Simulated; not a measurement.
# Ni: the effect of functional

Crystal: Ni.

```xyz
2
Lattice="2.4149 0.0000 0.0000 -1.2075 2.0914 0.0000 0.0000 0.0000 4.0178" Properties=species:S:1:pos:R:3 pbc="T T T"
Ni    1.2075    0.6971    3.0133
Ni    0.0000    1.3943    1.0044
```

This isn't the form of Ni at room conditions, which is fcc.

The cell isn't the ideal one: volume scaled by 0.96.

Alike in all runs:

```yaml
Program: an electronic-structure code
Task: single point
Potentials_or_basis: all-electron LAPW, scalar-relativistic
Cutoff: 333 eV (chosen from the basis error)
Basis_error_allowed: 0.001 eV/atom
k_mesh: 12 × 12 × 7
Occupations: fermi-dirac, width 0.05 eV
Spin: collinear spin, ferromagnetic start
Starting_moments: "[1.0, 1.0] μB"
```

| functional | pressure (GPa) | moment (μB) |
| --- | --- | --- |
| LDA | -2.1 | 1.19 |
| PBEsol | 6.5 | 1.26 |
| r2SCAN | ? | ? |

**Question.** What does the run with functional r2SCAN give?

**Answer.** Pressure 9.1 GPa; moment 1.44 μB.

Wall time of the runs with 2 atoms in the input: PBEsol single point, 34 s; LDA single point, 36 s; r2SCAN single point, 87 s. They ran on 2 threads of AMD EPYC 7R43 (Zen 3). This isn't a like-for-like benchmark. The hosts were shared with other jobs. The program was a development build.
